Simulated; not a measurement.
Relaxation of Si₁₆C₁₇

Theory: DFT PBE, scalar-relativistic, plane waves, PAW. Settings: 420 eV cutoff, 2×2×2 k-mesh, shifted by half a step, Gaussian smearing of 0.01 eV, collinear spin.

What was changed: C interstitial, charge +3, atoms relaxed at the host's cell.

In a supercell of 33 atoms the defect feels its periodic images.

Command:

```bash
dft run input.yaml --threads 4 --pin off --max-ram 10240MiB --backend cpu --events-out ev --progress --plain --runs-dir out
```

Input:

```yaml
crystal:
  lattice:
    - [4.3797259415, -4.3797259415, 4.3797259415]
    - [4.3797259415, 4.3797259415, -4.3797259415]
    - [-4.3797259415, 4.3797259415, 4.3797259415]
  atoms:
    - { symbol: Si, position: [0.5004391295, 0.0074505758, 0.2385894633] }
    - { symbol: Si, position: [0.760612772, 0.7472652413, 0.2385682507] }
    - { symbol: Si, position: [-0.0178878599, 0.4856094582, 0.2501085546] }
    - { symbol: Si, position: [0.2498330736, -0.0104710887, 0.4996971371] }
    - { symbol: Si, position: [0.2360090484, 0.2284302638, 0.2468576849], spin: 0.091 }
    - { symbol: Si, position: [0.6025234891, 0.8480780181, 0.5043782939], spin: 0.091 }
    - { symbol: Si, position: [0.7431470386, 0.4990090313, 0.5007247188], spin: 0.091 }
    - { symbol: Si, position: [0.0218305001, 0.0083654914, 0.7608184794] }
    - { symbol: Si, position: [-0.0034377135, 0.2433875674, 0.4996438735] }
    - { symbol: Si, position: [0.2317578285, 0.7351999295, 0.7492538717] }
    - { symbol: Si, position: [0.491069487, 0.4802812964, 0.7511076214], spin: 0.091 }
    - { symbol: Si, position: [0.7425458784, -0.0106123941, -0.0152542267] }
    - { symbol: Si, position: [0.7615554668, 0.2686527883, 0.7608312803] }
    - { symbol: Si, position: [3.54476e-05, 0.7468564157, -0.0002816275] }
    - { symbol: Si, position: [0.2573233927, 0.5041533771, 0.0145249893] }
    - { symbol: Si, position: [0.5000127791, 0.2468502714, -0.0003070091] }
    - { symbol: C, position: [0.5136532466, 0.0339876417, 0.4997590151] }
    - { symbol: C, position: [0.7894626086, 0.7626168832, 0.5000116082], spin: 0.091 }
    - { symbol: C, position: [-0.0132888883, 0.4888421825, 0.4997023677] }
    - { symbol: C, position: [0.2599364318, -0.0065444858, 0.7530545304] }
    - { symbol: C, position: [0.2408666226, 0.235055477, 0.4985528984], spin: 0.091 }
    - { symbol: C, position: [0.4567693742, 0.7090083276, 0.7212983047], spin: 0.091 }
    - { symbol: C, position: [0.74258676, 0.5071914621, 0.7533383064], spin: 0.091 }
    - { symbol: C, position: [-0.0043474175, -0.0085826875, -0.0064887484] }
    - { symbol: C, position: [0.0057872267, 0.2526051285, 0.7593572471] }
    - { symbol: C, position: [0.2507670607, 0.7486012769, 0.0058611332] }
    - { symbol: C, position: [0.5017670899, 0.4976025584, 0.0058283535] }
    - { symbol: C, position: [0.7460791676, -0.0070923443, 0.2398602805] }
    - { symbol: C, position: [0.744569223, 0.2424815671, -0.0064926626] }
    - { symbol: C, position: [0.0065184125, 0.740109476, 0.2463581364] }
    - { symbol: C, position: [0.2366056906, 0.4862617758, 0.2727391465], spin: 0.091 }
    - { symbol: C, position: [0.494360948, 0.2596615579, 0.2452219546], spin: 0.091 }
    - { symbol: C, position: [0.3978693431, 0.649628539, 0.500046171], spin: 0.091 }
  host:
    lattice:
      - [0.0, 2.1898629708, 2.1898629708]
      - [2.1898629708, 0.0, 2.1898629708]
      - [2.1898629708, 2.1898629708, 0.0]
    atoms:
      - { symbol: Si, position: [0.25, 0.25, 0.25] }
      - { symbol: C, position: [0.0, 0.0, 0.0] }
total_charge: 3
basis:
  ecutwfc: 420
  xc_grid: 2
kpoints:
  mp_grid: { grid: [2, 2, 2], shift: [0.5, 0.5, 0.5] }
hamiltonian:
  xc: pbe
scf:
  occupations: { method: gaussian, width: 0.01 }
output:
  forces: true
  stress: false
  eigenvalues: true
  populations: true
  charged_corrections:
    defect_position: [0.5, 0.5, 0.5]
    epsilon: [[10.3878, 0.0, 0.0], [0.0, 10.3878, 0.0], [0.0, 0.0, 10.3878]]
  write_density: true
  write_potential: true
  elf: true
  volumetric_format: npy
magnetization:
  spin_polarized: true
relax:
  adjacent_minimum: "off"
  f_tol: 0.025
  max_steps: 45
```

F is the free energy.

Steps:

| step | F − F(1) (eV) | largest force component (eV/Å) |
| --- | --- | --- |
| 1 | 0.0000 | 2.093 |
| 2 | -0.2216 | 1.445 |
| 3 | -0.3046 | 1.393 |
| 4 | -0.3610 | 0.454 |
| 5 | -0.3733 | 0.058 |
| 6 | -0.3743 | 0.009 |

Relaxed structure:

```yaml
crystal:
  lattice:
    - [4.37973, -4.37973, 4.37973]
    - [4.37973, 4.37973, -4.37973]
    - [-4.37973, 4.37973, 4.37973]
  atoms:
    - { symbol: Si, position: [0.50163, 0.00731, 0.23971] }
    - { symbol: Si, position: [0.75966, 0.74928, 0.23970] }
    - { symbol: Si, position: [0.97944, 0.49045, 0.25048] }
    - { symbol: Si, position: [0.24920, 0.99099, 0.49962] }
    - { symbol: Si, position: [0.24280, 0.22710, 0.25048] }
    - { symbol: Si, position: [0.58862, 0.83627, 0.50010] }
    - { symbol: Si, position: [0.74334, 0.49686, 0.49963] }
    - { symbol: Si, position: [0.01968, 0.00921, 0.75956] }
    - { symbol: Si, position: [0.99738, 0.24504, 0.49959] }
    - { symbol: Si, position: [0.22862, 0.73958, 0.74874] }
    - { symbol: Si, position: [0.49193, 0.47629, 0.74874] }
    - { symbol: Si, position: [0.75014, 0.99778, 0.99339] }
    - { symbol: Si, position: [0.76155, 0.26732, 0.75955] }
    - { symbol: Si, position: [0.99979, 0.74744, 0.99963] }
    - { symbol: Si, position: [0.25624, 0.50390, 0.00583] }
    - { symbol: Si, position: [0.49979, 0.24745, 0.99963] }
    - { symbol: C, position: [0.51131, 0.02961, 0.49966] }
    - { symbol: C, position: [0.78197, 0.75896, 0.49966] }
    - { symbol: C, position: [0.98819, 0.49096, 0.49962] }
    - { symbol: C, position: [0.25875, 0.99587, 0.75249] }
    - { symbol: C, position: [0.24330, 0.23584, 0.49962] }
    - { symbol: C, position: [0.46728, 0.71496, 0.72224] }
    - { symbol: C, position: [0.74822, 0.50640, 0.75250] }
    - { symbol: C, position: [0.99633, 0.99327, 0.99379] }
    - { symbol: C, position: [0.00564, 0.25329, 0.75837] }
    - { symbol: C, position: [0.25144, 0.74976, 0.00543] }
    - { symbol: C, position: [0.50210, 0.49910, 0.00543] }
    - { symbol: C, position: [0.74686, 0.99452, 0.24076] }
    - { symbol: C, position: [0.74561, 0.24398, 0.99379] }
    - { symbol: C, position: [0.00584, 0.74301, 0.24677] }
    - { symbol: C, position: [0.24438, 0.49203, 0.27660] }
    - { symbol: C, position: [0.49536, 0.25349, 0.24677] }
    - { symbol: C, position: [0.38497, 0.63263, 0.49937] }
```

The run converged. It took 88 s on 4 threads of AMD EPYC 7R43 64-Core Processor (Zen 3) (shared host), peak memory 1 GiB.